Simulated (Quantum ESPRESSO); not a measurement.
# Te2Pd (Merenskyite) (P-3m1) in Quantum ESPRESSO: further runs

One crystal, Te2Pd (Merenskyite), is run at these levels: LDA; tasks: single point, equation of state.

Program: Quantum ESPRESSO 7.5. These are calculated values, not measurements. Logs are shortened: lines on timing, memory, paths and dates and some standing lists are left out, and cuts for length are marked.

## (1) The crystal as given

Symmetry: P-3m1, No. 164, trigonal system. Conventional cell: a = 4.037 Å, b = 4.037 Å, c = 5.126 Å, α = 90.00°, β = 90.00°, γ = 120.00°. Around Te (site symmetry 3m) lie 3 Pd at 2.66 Å. Pd (site symmetry -3m) has 6 Te at 2.66 Å as nearest neighbours.

## (2) Single point, LDA, 22.66 Å³/atom

Input file pw.in:

```
&CONTROL
  calculation = 'scf'
  prefix = 'pwscf'
  outdir = './tmp'
  pseudo_dir = './pseudo'
  tstress = .true.
  disk_io = 'nowf'
/
&SYSTEM
  ibrav = 0
  nat = 3
  ntyp = 2
  ecutwfc = 45
  ecutrho = 360
  nbnd = 21
  occupations = 'smearing'
  smearing = 'fd'
  degauss = 0.00367493
/
&ELECTRONS
  conv_thr = 6d-10
  electron_maxstep = 120
  mixing_beta = 0.5
/
ATOMIC_SPECIES
Te   127.6000 te_lda_v1.uspp.F.UPF
Pd   106.4200 pd_lda_v1.4.uspp.F.UPF
CELL_PARAMETERS angstrom
   3.9540993278    0.0000000000    0.0000000000
  -1.9770496639    3.4243504670    0.0000000000
   0.0000000000    0.0000000000    5.0215543105
ATOMIC_POSITIONS crystal
Te     0.6666666667    0.3333333333    0.7500000000
Te     0.3333333333    0.6666666667    0.2500000000
Pd     0.0000000000    0.0000000000    0.0000000000
K_POINTS automatic
8 8 5 0 0 0
```

Potentials or basis: GBRV 1.5 LDA.

Launch:

```console
$ OMP_NUM_THREADS=1 mpirun -n 2 pw.x -nk 2 -in pw.in > pw.out
```

pw.out:

```text
This program is part of the open-source Quantum ESPRESSO suite
     for quantum simulation of materials; please cite
[... 13 lines left out ...]
     --------------------
     sticks:   dense  smooth     PW     G-vecs:    dense   smooth      PW
     Sum        1393     685    199                53085    18677    3017

     Using Slab Decomposition

     bravais-lattice index     =            0
     lattice parameter (alat)  =       7.4722  a.u.
     unit-cell volume          =     458.8392 (a.u.)^3
     number of atoms/cell      =            3
     number of atomic types    =            2
     number of electrons       =        28.00
     number of Kohn-Sham states=           21
     kinetic-energy cutoff     =      45.0000  Ry
     charge density cutoff     =     360.0000  Ry
     scf convergence threshold =      6.0E-10
     mixing beta               =       0.5000
     number of iterations used =            8  plain     mixing
     Exchange-correlation=  SLA  PZ   NOGX NOGC
                           (   1   1   0   0   0   0   0)

     celldm(1)=   7.472165  celldm(2)=   0.000000  celldm(3)=   0.000000
     celldm(4)=   0.000000  celldm(5)=   0.000000  celldm(6)=   0.000000

     crystal axes: (cart. coord. in units of alat)
               a(1) = (   1.000000   0.000000   0.000000 )
               a(2) = (  -0.500000   0.866025   0.000000 )
               a(3) = (   0.000000   0.000000   1.269962 )

     reciprocal axes: (cart. coord. in units 2 pi/alat)
               b(1) = (  1.000000  0.577350 -0.000000 )
               b(2) = (  0.000000  1.154701  0.000000 )
               b(3) = (  0.000000 -0.000000  0.787425 )

     PseudoPot. # 1 for Te read from file:
     te_lda_v1.uspp.F.UPF
     Pseudo is Ultrasoft + core correction, Zval =  6.0
     Generated by new atomic code, or converted to UPF format
     Using radial grid of  891 points,  5 beta functions with:
                l(1) =   0
                l(2) =   0
                l(3) =   1
                l(4) =   1
                l(5) =   2
     Q(r) pseudized with  6 coefficients,  rinner =    1.800   1.800   1.800
                                                       1.800   1.800

     PseudoPot. # 2 for Pd read from file:
     pd_lda_v1.4.uspp.F.UPF
     Pseudo is Ultrasoft + core correction, Zval = 16.0
     Generated by new atomic code, or converted to UPF format
     Using radial grid of  887 points,  6 beta functions with:
                l(1) =   0
                l(2) =   0
                l(3) =   1
                l(4) =   1
                l(5) =   2
                l(6) =   2
     Q(r) pseudized with  8 coefficients,  rinner =    1.130   1.130   1.130
                                                       1.130   1.130

     atomic species   valence    mass     pseudopotential
     Te                6.00   127.60000     Te( 1.00)
     Pd               16.00   106.42000     Pd( 1.00)

     12 Sym. Ops., with inversion, found

   Cartesian axes

     site n.     atom                  positions (alat units)
         1        Te     tau(   1) = (   0.5000000   0.2886751   0.9524712  )
         2        Te     tau(   2) = (  -0.0000000   0.5773503   0.3174904  )
         3        Pd     tau(   3) = (   0.0000000   0.0000000   0.0000000  )

     number of k points=    40  Fermi-Dirac smearing, width (Ry)=  0.0037
                       cart. coord. in units 2pi/alat
        k(    1) = (   0.0000000   0.0000000   0.0000000), wk =   0.0062500
        k(    2) = (   0.0000000   0.0000000   0.1574851), wk =   0.0125000
        k(    3) = (   0.0000000   0.0000000   0.3149702), wk =   0.0125000
        k(    4) = (   0.0000000   0.1443376   0.0000000), wk =   0.0375000
        k(    5) = (   0.0000000   0.1443376   0.1574851), wk =   0.0375000
        k(    6) = (   0.0000000   0.1443376   0.3149702), wk =   0.0375000
[... 32 lines left out ...]
        k(   39) = (  -0.1250000   0.5051815  -0.1574851), wk =   0.0750000
        k(   40) = (  -0.1250000   0.5051815  -0.3149702), wk =   0.0750000

     Dense  grid:    53085 G-vectors     FFT dimensions: (  45,  45,  60)

     Smooth grid:    18677 G-vectors     FFT dimensions: (  32,  32,  45)

     Initial potential from superposition of free atoms

     starting charge      27.4996, renormalised to      28.0000

     negative rho (up, down):  6.988E-02 0.000E+00
     Starting wfcs are   20 randomized atomic wfcs +    1 random wfcs

     Self-consistent Calculation

     iteration #  1     ecut=    45.00 Ry     beta= 0.50
     Davidson diagonalization with overlap
     ethr =  1.00E-02,  avg # of iterations =  5.2

     negative rho (up, down):  6.858E-02 0.000E+00
[... 85 lines left out ...]
     iteration # 11     ecut=    45.00 Ry     beta= 0.50
     Davidson diagonalization with overlap
     ethr =  1.15E-10,  avg # of iterations =  2.3

     negative rho (up, down):  7.258E-02 0.000E+00

     End of self-consistent calculation

          k = 0.0000 0.0000 0.0000 (  2295 PWs)   bands (ev):

   -40.2509 -40.2509 -40.1133  -3.2141   0.5865   4.3642   5.1700   5.1700
     7.1087   7.1087   8.5363  10.8734  10.8734  12.0091  12.0091  12.9405
    13.9529  16.6749  17.4522  17.4522  21.1611
[... 63 lines left out ...]
   -40.2563 -40.2522 -40.1125  -1.4035  -0.6463   4.2416   5.1621   5.6129
     7.0819   7.0977   7.7664   8.0954   9.0788  11.0828  11.5759  11.7715
    15.2680  16.0589  19.5380  20.1492  20.4461

          k = 0.0000-0.5774 0.0000 (  2342 PWs)   bands (ev):

   -40.2572 -40.2524 -40.1123  -1.2673  -0.7204   4.6266   5.9047   6.1912
     7.3308   7.3486   7.4580   7.6014   7.8702   8.4854  11.2214  13.7143
    14.7521  16.9939  17.2691  17.7088  22.3281

          k = 0.0000-0.5774 0.1575 (  2350 PWs)   bands (ev):

   -40.2572 -40.2524 -40.1123  -1.1907  -0.7029   4.3661   5.7937   5.8018
     7.1158   7.3307   7.4379   7.7574   7.9206   9.2839  12.0822  12.8248
    14.9799  15.5603  18.5467  19.6228  21.8339

          k = 0.0000-0.5774 0.3150 (  2336 PWs)   bands (ev):

   -40.2572 -40.2524 -40.1123  -1.0372  -0.6986   4.0000   5.2588   5.6698
     6.8428   7.3247   7.4409   7.8213   8.4877  10.4520  11.6907  12.6125
    15.6139  15.8741  18.9090  20.0082  20.8390

          k = 0.1250 0.2165 0.0000 (  2334 PWs)   bands (ev):
[... 121 lines left out ...]
   -40.2563 -40.2522 -40.1125  -1.2225  -0.8980   4.4498   5.3402   5.6902
     7.0022   7.0130   7.6932   7.9136   8.9048  10.1308  11.8726  12.7700
    15.5449  16.5156  18.4160  20.0724  20.3964

          k =-0.1250 0.3608-0.1575 (  2341 PWs)   bands (ev):

   -40.2553 -40.2524 -40.1126  -1.9253  -0.3362   4.9677   5.6144   6.0180
     6.4873   6.8667   7.6586   8.0816   8.9507   9.5034  12.0993  13.2533
    16.1664  16.6234  17.4308  18.7748  19.5664

          k =-0.1250 0.3608-0.3150 (  2331 PWs)   bands (ev):

   -40.2553 -40.2523 -40.1126  -1.4830  -0.8522   4.6337   5.2903   6.0353
     6.6274   7.0656   7.7870   8.2916   9.0393   9.9510  11.5702  13.3545
    16.2255  16.9749  18.1204  18.9550  19.8388

          k =-0.1250 0.5052-0.1575 (  2349 PWs)   bands (ev):

   -40.2567 -40.2529 -40.1123  -1.2429  -0.6535   4.6672   5.5696   6.2489
     6.3648   7.0281   7.4353   7.6728   8.3405   9.4287  11.7846  12.8215
    15.6311  16.4454  17.8041  19.9570  20.6962

          k =-0.1250 0.5052-0.3150 (  2349 PWs)   bands (ev):

   -40.2567 -40.2529 -40.1123  -0.9326  -0.8405   4.3132   5.0954   5.9962
     6.7123   7.0830   7.4388   7.6254   8.4651   9.6306  12.0080  13.4850
    16.0931  16.6666  18.6338  19.9914  20.1212

     the Fermi energy is    11.1387 ev

!    total energy              =    -251.94066965 Ry
     estimated scf accuracy    <          4.3E-10 Ry
     smearing contrib. (-TS)   =      -0.00110899 Ry
     internal energy E=F+TS    =    -251.93956066 Ry

     The total energy is F=E-TS. E is the sum of the following terms:
     one-electron contribution =    -118.56324475 Ry
     hartree contribution      =      75.38801948 Ry
     xc contribution           =     -60.26352114 Ry
     ewald contribution        =    -148.50081425 Ry

     convergence has been achieved in  11 iterations

     Computing stress (Cartesian axis) and pressure

     negative rho (up, down):  7.258E-02 0.000E+00
          total   stress  (Ry/bohr**3)                   (kbar)     P=       92.13
   0.00069518  -0.00000000   0.00000000          102.26       -0.00        0.00
   0.00000000   0.00069518   0.00000000            0.00      102.26        0.00
   0.00000000   0.00000000   0.00048861            0.00        0.00       71.88

=------------------------------------------------------------------------------=
   JOB DONE.
=------------------------------------------------------------------------------=
```

It took 12 s on 2 MPI ranks of Intel Xeon 6975P-C (Granite Rapids), shared host; peak memory 0.32 GiB.

What came out:

| Property | Result |
| --- | --- |
| Free energy | -3427.8274 eV |
| Pressure | 9.2 GPa |
| Band gap on the k mesh | none (metal or under the smearing width) |

## (3) Single point, LDA, 23.15 Å³/atom

Edit pw.in of step 2 so:

```diff
@@ -28,5 +28,5 @@
 CELL_PARAMETERS angstrom
-   3.9540993278    0.0000000000    0.0000000000
-  -1.9770496639    3.4243504670    0.0000000000
-   0.0000000000    0.0000000000    5.0215543105
+   3.9819460152    0.0000000000    0.0000000000
+  -1.9909730076    3.4484664057    0.0000000000
+   0.0000000000    0.0000000000    5.0569185342
 ATOMIC_POSITIONS crystal
```

Potentials or basis: GBRV 1.5 LDA.

Launch:

```console
$ OMP_NUM_THREADS=1 mpirun -n 2 pw.x -nk 2 -in pw.in > pw.out
```

Run time: 13 s. Hardware: 2 MPI ranks of Intel Xeon 6975P-C (Granite Rapids), shared host; peak memory 0.34 GiB.

Results (log left out):

```yaml
Free_energy: -3427.8983 eV
Pressure: 6.3 GPa
Band_gap_on_the_k_mesh: none (metal or under the smearing width)
```

## (4) Single point, LDA, 23.63 Å³/atom

Edit pw.in of step 3 so:

```diff
@@ -28,5 +28,5 @@
 CELL_PARAMETERS angstrom
-   3.9819460152    0.0000000000    0.0000000000
-  -1.9909730076    3.4484664057    0.0000000000
-   0.0000000000    0.0000000000    5.0569185342
+   4.0094085797    0.0000000000    0.0000000000
+  -2.0047042898    3.4722496842    0.0000000000
+   0.0000000000    0.0000000000    5.0917949365
 ATOMIC_POSITIONS crystal
```

Launch:

```console
$ OMP_NUM_THREADS=1 mpirun -n 2 pw.x -nk 2 -in pw.in > pw.out
```

Run time: 13 s. Hardware: 2 MPI ranks of Intel Xeon 6975P-C (Granite Rapids), shared host; peak memory 0.34 GiB.

It converged, with:

| Quantity | Value |
| --- | --- |
| Free energy | -3427.9447 eV |
| Pressure | 3.8 GPa |
| Band gap on the k mesh | none (metal or under the smearing width) |

## (5) Single point, LDA, 24.11 Å³/atom

Edit pw.in of step 4 so:

```diff
@@ -28,5 +28,5 @@
 CELL_PARAMETERS angstrom
-   4.0094085797    0.0000000000    0.0000000000
-  -2.0047042898    3.4722496842    0.0000000000
-   0.0000000000    0.0000000000    5.0917949365
+   4.0365000000    0.0000000000    0.0000000000
+  -2.0182500000    3.4957115424    0.0000000000
+   0.0000000000    0.0000000000    5.1262000000
 ATOMIC_POSITIONS crystal
```

Launch:

```console
$ OMP_NUM_THREADS=1 mpirun -n 2 pw.x -nk 2 -in pw.in > pw.out
```

Wall time 14 s (2 MPI ranks of Intel Xeon 6975P-C (Granite Rapids), shared host); peak memory 0.34 GiB.

Results (log left out):

| Item | Value |
| --- | --- |
| Free energy | -3427.9694 eV |
| Pressure | 1.5 GPa |
| Band gap on the k mesh | none (metal or under the smearing width) |

## (6) Single point, LDA, 24.59 Å³/atom

Edit pw.in of step 5 so:

```diff
@@ -28,5 +28,5 @@
 CELL_PARAMETERS angstrom
-   4.0365000000    0.0000000000    0.0000000000
-  -2.0182500000    3.4957115424    0.0000000000
-   0.0000000000    0.0000000000    5.1262000000
+   4.0632325671    0.0000000000    0.0000000000
+  -2.0316162836    3.5188626247    0.0000000000
+   0.0000000000    0.0000000000    5.1601493337
 ATOMIC_POSITIONS crystal
```

Potentials or basis: GBRV 1.5 LDA.

Launch:

```console
$ OMP_NUM_THREADS=1 mpirun -n 2 pw.x -nk 2 -in pw.in > pw.out
```

It took 14 s on 2 MPI ranks of Intel Xeon 6975P-C (Granite Rapids), shared host; peak memory 0.34 GiB.

It converged, with:

```
Free energy            : -3427.9747 eV
Pressure               : -0.5 GPa
Band gap on the k mesh : none (metal or under the smearing width)
```

## (7) Single point, LDA, 25.08 Å³/atom

Edit pw.in of step 6 so:

```diff
@@ -28,5 +28,5 @@
 CELL_PARAMETERS angstrom
-   4.0632325671    0.0000000000    0.0000000000
-  -2.0316162836    3.5188626247    0.0000000000
-   0.0000000000    0.0000000000    5.1601493337
+   4.0896179335    0.0000000000    0.0000000000
+  -2.0448089668    3.5417130222    0.0000000000
+   0.0000000000    0.0000000000    5.1936577359
 ATOMIC_POSITIONS crystal
```

Launch:

```console
$ OMP_NUM_THREADS=1 mpirun -n 2 pw.x -nk 2 -in pw.in > pw.out
```

Wall time 15 s (2 MPI ranks of Intel Xeon 6975P-C (Granite Rapids), shared host); peak memory 0.36 GiB.

Results (log left out):

* Free energy: -3427.9630 eV
* Pressure: -2.3 GPa
* Band gap on the k mesh: none (metal or under the smearing width)

## (8) Single point, LDA, 25.56 Å³/atom

Edit pw.in of step 7 so:

```diff
@@ -28,5 +28,5 @@
 CELL_PARAMETERS angstrom
-   4.0896179335    0.0000000000    0.0000000000
-  -2.0448089668    3.5417130222    0.0000000000
-   0.0000000000    0.0000000000    5.1936577359
+   4.1156671577    0.0000000000    0.0000000000
+  -2.0578335789    3.5642723121    0.0000000000
+   0.0000000000    0.0000000000    5.2267392503
 ATOMIC_POSITIONS crystal
```

Launch:

```console
$ OMP_NUM_THREADS=1 mpirun -n 2 pw.x -nk 2 -in pw.in > pw.out
```

It took 15 s on 2 MPI ranks of Intel Xeon 6975P-C (Granite Rapids), shared host; peak memory 0.36 GiB.

Results (log left out):

```yaml
Free_energy: -3427.9358 eV
Pressure: -3.9 GPa
Band_gap_on_the_k_mesh: none (metal or under the smearing width)
```

## (9) Equation of state, LDA

Potentials or basis: GBRV 1.5 LDA.

This step only gathers the single runs of the series.

Results:

* Equilibrium volume: 24.49 Å³/atom
* Bulk modulus at fixed shape and positions: 99 GPa
* Pressure derivative of the bulk modulus: 5.0

Energy against volume, from the lowest point:
```
volume (Å³/atom)  energy (meV/atom)
          22.664              49.10
          23.147              25.47
          23.629              10.01
          24.111               1.78
          24.593               0.00
          25.075               3.93
          25.558              12.97
```

Caveat: the cell was scaled at fixed shape and fractional positions, which overstates the stiffness of a crystal with free parameters, most of all of layers and chains. Spin-orbit coupling is left out, which matters for the levels of Te.
